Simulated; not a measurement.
Two states of ScCuO₂

```
Cu Sc O
1.0
     3.18184    0.00000    0.00000
    -1.59092    2.75555    0.00000
     0.00000    0.00000   11.27930
Cu Sc O
2 2 4
Cartesian
  -0.0002 1.8371 2.8198
  1.5908 0.9184 8.4595
  0.0000 0.0000 0.0000
  0.0000 0.0000 5.6397
  -0.0002 1.8371 1.0095
  1.5908 0.9184 6.6491
  -0.0002 1.8371 4.6302
  1.5909 0.9187 10.2698
```

Level: r2SCAN, with U_eff = 1.27 eV on Cu d (all-electron-ortho-atomic projectors); 500 eV; 8×8×2 Γ-centred mesh; methfessel-paxton occupations (width 0.0167 eV); the program, fixed geometry. The cell carries a charge of +2 e on a uniform background.

State A: Cu1 up, Cu2 down (collinear spin). State B: Cu1 up, Cu2 up (collinear spin).

**Question.** Which state is lower, and how do they differ?

**Answer.** State B is lower by 2.6 meV an atom at zero smearing. So small a gap isn't resolved on this mesh where a state is a metal.

| state | free energy (meV/atom) | largest moment in a small sphere (μB) | net moment (μB/cell) | gap on mesh (eV) | pressure (GPa) | largest force (eV/Å) |
| --- | --- | --- | --- | --- | --- | --- |
| A | 2.6 | 0.51 | 0.00 | metal | n/a | 1.38 |
| B | 0.0 | 0.56 | 1.87 | metal | n/a | 1.38 |

Origin: a database entry at a rescaled volume. Caveats: charged cell with a uniform background.

Of two timed runs behind this (inputs of 8 atoms), the shorter needed 6.3 min of wall time and the longer 8.8 min, on one thread (processor not recorded). The program was a development build.
